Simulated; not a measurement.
## CrB: hydrostatic pressure series

All numbers below come from an electronic-structure code, DFT PBEsol, scalar-relativistic, plane waves, PAW. Settings: 420 eV cutoff, 16×16×14 k-mesh, Gaussian smearing of 0.10 eV, no spin polarisation.

The relaxed crystal:

```
Cr B
1.0
     1.44669   -3.88675    0.00000
     1.44669    3.88675    0.00000
     0.00000    0.00000    2.89365
Cr B
2 2
Direct
  0.85454 0.14546 0.75000
  0.14546 0.85454 0.25000
  0.56523 0.43477 0.75000
  0.43477 0.56523 0.25000
```

Cell and atoms are relaxed at each pressure within the symmetry of the start, at zero temperature, so transitions that lower the symmetry aren't seen. The k-mesh given is that at zero pressure and may differ at others. a, b and c are the lengths of the cell vectors above.

| P (GPa) | V (Å³/atom) | V/V0 | a (Å) | b (Å) | c (Å) |
| --- | --- | --- | --- | --- | --- |
| -3 | 8.21 | 1.010 | 4.160 | 4.160 | 2.902 |
| 0 | 8.14 | 1.000 | 4.147 | 4.147 | 2.894 |
| 3 | 8.06 | 0.991 | 4.135 | 4.135 | 2.885 |
| 8 | 7.94 | 0.976 | 4.116 | 4.116 | 2.872 |
| 15 | 7.79 | 0.958 | 4.092 | 4.092 | 2.854 |
| 30 | 7.51 | 0.923 | 4.045 | 4.045 | 2.820 |
| 60 | 7.07 | 0.869 | 3.969 | 3.969 | 2.765 |

Question: What bulk modulus and pressure derivative fit these points?

Answer: A third-order Birch–Murnaghan fit gives B0 = 320 GPa and B0' = 4.1.

Run times: 7 of the runs behind this (inputs of 4 atoms) took 88 s to 3.1 min of wall time each (median 1.9 min), on one thread of Arm Neoverse V1. Of these: PBEsol cell relaxation, 88 s. Launch command: `dft run input.yaml --threads 1 --pin off --max-ram 2560MiB --backend cpu --events-out ev --progress --plain --runs-dir out`. The hosts were shared with other jobs. The program was a development build.
